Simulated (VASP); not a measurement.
# CaS (Fm-3m) in VASP: further runs, part 2 of 2

VASP 6.6.1. Earlier steps stand in the parts before.

### 3 Relaxation of cell and atoms, HSE06

This run uses another cell than the first one, of 22.98 Å³/atom.

POSCAR reads:

```
CaS
1.0
    0.0000000000      2.8430000000      2.8430000000
    2.8430000000      0.0000000000      2.8430000000
    2.8430000000      2.8430000000      0.0000000000
Ca S
1 1
Direct
    0.0000000000      0.0000000000      0.0000000000
    0.5000000000      0.5000000000      0.5000000000
```

INCAR.step1 reads:

```
SYSTEM = CaS
ALGO     = Normal         ! electronic algorithm
EDIFF    = 1E-5           ! SCF threshold, eV
EDIFFG   = -0.005         ! ionic threshold
ENCUT    = 500            ! plane-wave cutoff, eV
GGA      = PE             ! functional
GGA_COMPAT= .False.      
IBRION   = 2              ! ionic algorithm
ISIF     = 3              ! what is computed and relaxed
ISMEAR   = 0              ! smearing method
LASPH    = .True.         ! aspherical terms in the spheres
LCHARG   = .False.        ! write CHGCAR
LREAL    = .False.        ! projectors in reciprocal space
LUSENCCL = .False.      
LWAVE    = .True.         ! write WAVECAR
NBANDS   = 15             ! bands
NELM     = 120            ! most SCF steps
NELMIN   = 4            
NSW      = 100            ! ionic steps
PREC     = Accurate       ! precision mode
SIGMA    = 0.02           ! smearing width, eV
```

INCAR.step2 reads:

```
SYSTEM = CaS
ALGO     = Normal         ! electronic algorithm
EDIFF    = 1E-7           ! SCF threshold, eV
EDIFFG   = -0.005         ! ionic threshold
ENCUT    = 500            ! plane-wave cutoff, eV
GGA      = PE             ! functional
GGA_COMPAT= .False.      
HFSCREEN = 0.2079         ! screening, 1/A
IBRION   = 2              ! ionic algorithm
ISIF     = 3              ! what is computed and relaxed
ISMEAR   = 0              ! smearing method
ISTART   = 1            
LASPH    = .True.         ! aspherical terms in the spheres
LCHARG   = .False.        ! write CHGCAR
LHFCALC  = .True.         ! exact exchange
LREAL    = .False.        ! projectors in reciprocal space
LUSENCCL = .False.      
LWAVE    = .False.        ! write WAVECAR
NELM     = 120            ! most SCF steps
NELMIN   = 4            
NSW      = 35             ! ionic steps
PREC     = Accurate       ! precision mode
PRECFOCK = Normal       
SIGMA    = 0.02           ! smearing width, eV
```

KPOINTS reads:

```
k-points
0
Gamma
  6 6 6
  0 0 0
```

Potentials or basis: VASP PAW PBE potentials, release 64 (Ca_sv, S).

Started as:

```
$ cat potpaw_PBE.64/Ca_sv/POTCAR potpaw_PBE.64/S/POTCAR > POTCAR
$ cp INCAR.step1 INCAR
$ mpirun -np 1 vasp_std > vasp.out
$ cp INCAR.step2 INCAR
$ mpirun -np 1 vasp_std > vasp.out
```

OUTCAR:

```text
SYSTEM = CaS
   EDIFF = 1E-7
   EDIFFG = -0.005
   ENCUT = 500
   GGA = PE
   HFSCREEN = 0.2079
   IBRION = 2
   ISIF = 3
   ISMEAR = 0
   ISTART = 1
   LASPH = .True.
   LHFCALC = .True.
   LREAL = .False.
   NELM = 120
   NELMIN = 4
   NSW = 35
   PREC = Accurate
   PRECFOCK = Normal

 ion  position               nearest neighbor table
   1  0.000  0.000  0.000-   2 2.84   2 2.84   2 2.84   2 2.84   2 2.84   2 2.84
   2  0.500  0.500  0.500-   1 2.84   1 2.84   1 2.84   1 2.84   1 2.84   1 2.84

  LATTYP: Found a face centered cubic cell.
 ALAT       =     5.6860000000

  Lattice vectors:

 A1 = (   0.0000000000,   2.8430000000,   2.8430000000)
 A2 = (   2.8430000000,   0.0000000000,   2.8430000000)
 A3 = (   2.8430000000,   2.8430000000,   0.0000000000)

Analysis of symmetry for initial positions (statically):
=====================================================================
 Subroutine PRICEL returns:
 Original cell was already a primitive cell.

 Routine SETGRP: Setting up the symmetry group for a
 face centered cubic supercell.

 Subroutine GETGRP returns: Found 48 space group operations
 (whereof 48 operations were pure point group operations)
 out of a pool of 48 trial point group operations.

The static configuration has the point symmetry O_h .

Analysis of symmetry for dynamics (positions and initial velocities):
=====================================================================
 Subroutine PRICEL returns:
 Original cell was already a primitive cell.

 Routine SETGRP: Setting up the symmetry group for a
 face centered cubic supercell.

 Subroutine GETGRP returns: Found 48 space group operations
 (whereof 48 operations were pure point group operations)
 out of a pool of 48 trial point group operations.

The dynamic configuration has the point symmetry O_h .

 Subroutine INISYM returns: Found 48 space group operations
 (whereof 48 operations are pure point group operations),
 and found     1 'primitive' translations

----------------------------------------------------------------------------------------

                                     Primitive cell

  volume of cell :      45.9579

  direct lattice vectors                    reciprocal lattice vectors
     0.000000000  2.843000000  2.843000000    -0.175870559  0.175870559  0.175870559
     2.843000000  0.000000000  2.843000000     0.175870559 -0.175870559  0.175870559
     2.843000000  2.843000000  0.000000000     0.175870559  0.175870559 -0.175870559

  length of vectors
     4.020609158  4.020609158  4.020609158     0.304616744  0.304616744  0.304616744

  position of ions in fractional coordinates (direct lattice)
     0.000000000  0.000000000  0.000000000
     0.500000000  0.500000000  0.500000000

  ion indices of the primitive-cell ions
   primitive index   ion index
                 1           1
                 2           2

----------------------------------------------------------------------------------------

 KPOINTS: k-points

Automatic generation of k-mesh.
 Grid dimensions read from file:
 generate k-points for:    6    6    6

 Generating k-lattice:

  Cartesian coordinates                     Fractional coordinates (reciprocal lattice)
    -0.029311760  0.029311760  0.029311760     0.166666667  0.000000000  0.000000000
     0.029311760 -0.029311760  0.029311760     0.000000000  0.166666667  0.000000000
     0.029311760  0.029311760 -0.029311760     0.000000000  0.000000000  0.166666667

  Length of vectors
     0.050769457  0.050769457  0.050769457

  Shift w.r.t. Gamma in fractional coordinates (k-lattice)
     0.000000000  0.000000000  0.000000000

 Subroutine IBZKPT returns following result:
 ===========================================

 Found     16 irreducible k-points:

 Following reciprocal coordinates:
            Coordinates               Weight
  0.000000  0.000000  0.000000      1.000000
  0.166667  0.000000  0.000000      8.000000
  0.333333  0.000000  0.000000      8.000000
  0.500000  0.000000  0.000000      4.000000
  0.166667  0.166667  0.000000      6.000000
  0.333333  0.166667  0.000000     24.000000
[... 8 lines left out ...]
 -0.333333  0.333333  0.166667     24.000000
 -0.333333  0.500000  0.166667     12.000000
   k-points           NKPTS =     16   k-points in BZ     NKDIM =    216   number of bands    NBANDS=     12
   number of dos      NEDOS =    301   number of ions     NIONS =      2
   total plane-waves  NPLWV =  27000
   dimension x,y,z NGX =    30 NGY =   30 NGZ =   30
   dimension x,y,z NGXF=    60 NGYF=   60 NGZF=   60
   ions per type =               1   1
   NGX,Y,Z   is equivalent  to a cutoff of  12.40, 12.40, 12.40 a.u.
   NGXF,Y,Z  is equivalent  to a cutoff of  24.81, 24.81, 24.81 a.u.
 SYSTEM =  CaS
   PREC   = accura    normal or accurate (medium, high low for compatibility)
   ISTART =      1    job   : 0-new  1-cont  2-samecut
   ICHARG =      0    charge: 1-file 2-atom 10-const
   ISPIN  =      1    spin polarized calculation?
   LNONCOLLINEAR =      F non collinear calculations
   LSORBIT =      F    spin-orbit coupling
   LASPH  =      T    aspherical Exc in radial PAW
   ENCUT  =  500.0 eV  36.75 Ry    6.06 a.u.   7.33  7.33  7.33*2*pi/ulx,y,z
   NELM   =    120;   NELMIN=  4; NELMDL=  0     # of ELM steps
   EDIFF  = 0.1E-06   stopping-criterion for ELM
   LREAL  =      F    real-space projection
   EDIFFG = -.5E-02   stopping-criterion for IOM
   NSW    =     35    number of steps for IOM
   IBRION =      2    ionic relax: 0-MD 1-quasi-New 2-CG
   NFREE  =      1    steps in history (QN), initial steepest desc. (CG)
   ISIF   =      3    stress and relaxation
   ISYM   =      3    0-nonsym 1-usesym 2-fastsym
   POTIM  = 0.5000    time-step for ionic-motion
   TEBEG  =    0.0;   TEEND  =   0.0 temperature during run
   PSTRESS=    0.0 pullay stress
   NELECT =      16.0000    total number of electrons
   NUPDOWN=      -1.0000    fix difference up-down
   EMIN   =  10.00;   EMAX   =-10.00  energy-range for DOS
   EFERMI =   0.00;   METHOD = LEGACY
   ISMEAR =     0;   SIGMA  =   0.02  broadening in eV -4-tet -1-fermi 0-gaus
   EFERMI_NEDOS =   21; number of points for ismear=-14 and -15
   IALGO  =     38    algorithm
   IMIX   =      1    mixing-type and parameters
     AMIX     =   0.40;   BMIX     =  1.00
     AMIX_MAG =   1.60;   BMIX_MAG =  1.00
  volume/ion in A,a.u.               =      22.98       155.07
  Fermi-wavevector in a.u.,A,eV,Ry     =   1.151670  2.176340 18.045996  1.326343
  Thomas-Fermi vector in A             =   2.288326
   LORBIT       =      0    0 simple, 1 ext, 2 COOP (PROOUT), +10 PAW based schemes
   GGA     = PE    functional components
   LHFCALC =     T    Hartree Fock is set to
   PRECFOCK=normal    Normal, Fast or Accurate (Low or Medium for compatibility)
   ENCUT4O =  -1.0   cutoff for four orbital integrals eV
   NKREDX  =     1    reduce k-point grid by
   NKREDY  =     1    reduce k-point grid by
   NKREDZ  =     1    reduce k-point grid by
   AEXX    =    0.2500 exact exchange contribution
   HFSCREEN=    0.2079 screening length (either q_TF or 0.3 A-1)
   HFSCREENC=   0.2079 screening length for correlation (either q_TF or 0.3 A-1)
   ENCUTFOCK=  -1.0 apply spherical cutoff to Coloumb kernel
   IVDW    =     0    specifies the selected vdW correction
   LEPSILON=     F    determine dielectric tensor
   LRPA    =     F    only Hartree local field effects (RPA)
 conjugate gradient relaxation of ions
 non-spin polarized calculation
 Gauss-broadening in eV      SIGMA  =   0.02
  energy-cutoff  :      500.00
  volume of cell :       45.96
 maximum number of plane-waves:      1211
 NGX is ok and might be reduce to    30
  NGX = 24; NGY = 24; NGZ = 24

--------------------------------------- Ionic step        1  -------------------------------------------

 number of electron      16.0000004 magnetization

 Free energy of the ion-electron system (eV)
  ---------------------------------------------------
  ext. energy  EPLUGINS =         0.00000000
  ---------------------------------------------------
  free energy    TOTEN  =       -11.65885480 eV

  energy without entropy =      -11.65885480  energy(sigma->0) =      -11.65885480

------------------------ aborting loop because EDIFF is reached ----------------------------------------

  FORCE on cell =-STRESS in cart. coord.  units (eV):
  Direction    XX          YY          ZZ          XY          YZ          ZX
  --------------------------------------------------------------------------------------
  -------------------------------------------------------------------------------------
  Total        0.1582584      0.1582584      0.1582584      0.0000000      0.0000000      0.0000000
  in kB        5.5171747      5.5171747      5.5171747      0.0000000      0.0000000      0.0000000
  external PRESSURE =       5.5171747 kB  Pullay stress =       0.0000000 kB
[... 57 lines left out ...]
  energy  without entropy=      -11.6595293020  energy(sigma->0) =      -11.65952930

--------------------------------------- Ionic step        3  -------------------------------------------

 number of electron      16.0000004 magnetization

 Free energy of the ion-electron system (eV)
  ---------------------------------------------------
  ext. energy  EPLUGINS =         0.00000000
  ---------------------------------------------------
  free energy    TOTEN  =       -11.65957791 eV

  energy without entropy =      -11.65957791  energy(sigma->0) =      -11.65957791

 E-fermi :   2.1646     XC(G=0):  -7.7359

 val. band max:        2.0676226532   @ k =   0.0000   0.0000   0.0000
 cond. band min:       5.4801132727   @ k =   0.5000   0.5000   0.0000
 fundamental gap:      3.4124906195
 Fermi energy:         2.1646177119

 k-point     1 :       0.0000    0.0000    0.0000
  band No.  band energies     occupation
      1     -40.1224      2.00000
      2     -19.6292      2.00000
      3     -19.6292      2.00000
      4     -19.6292      2.00000
      5     -10.4252      2.00000
      6       2.0676      2.00000
      7       2.0676      2.00000
      8       2.0676      2.00000
      9       7.2137      0.00000
     10       7.5472      0.00000
     11       7.5472      0.00000
     12       7.5472      0.00000
[... 252 lines left out ...]
  FREE ENERGIE OF THE ION-ELECTRON SYSTEM (eV)
  ---------------------------------------------------
  free  energy   TOTEN  =       -11.6595779149 eV

  energy  without entropy=      -11.6595779149  energy(sigma->0) =      -11.65957791

 reached required accuracy - stopping structural energy minimisation
```

Wall time 18 min (1 × NVIDIA H100 80GB with 1 thread of AMD EPYC 7R13 (Zen 3), shared host); peak memory 1.2 GiB.

Results:

* Free energy: -11.6596 eV
* Relaxed volume: 23.19 Å³/atom
* Relaxed cell: a = 4.033 Å, b = 4.033 Å, c = 4.033 Å, α = 60.00°, β = 60.00°, γ = 60.00°
* Space group after relaxing (to 0.1 Å): Fm-3m (No. 225)
* Energy gained by relaxing: 0.4 meV/atom
* Ionic steps: 3
* Pressure after relaxing: 0.0 GPa
* Band gap on the k mesh: 3.41 eV (least direct gap 4.31 eV)

Step by step:
```tsv
step	energy change (eV)	largest force (eV/Å)	pressure (GPa)	volume (Å³)
1	0.0000	0.0000	0.55	45.96
2	-0.0007	0.0000	-0.14	46.49
3	-0.0007	0.0000	0.00	46.38
```

Final structure:
```xyz
2
Lattice="0.0000 2.8516 2.8516 2.8516 0.0000 2.8516 2.8516 2.8516 0.0000" Properties=species:S:1:pos:R:3 pbc="T T T"
Ca    0.0000    0.0000    0.0000
S     2.8516    2.8516    2.8516
```

Caveat: the PAW data sets were made with another functional, which shifts forces and pressure a little.
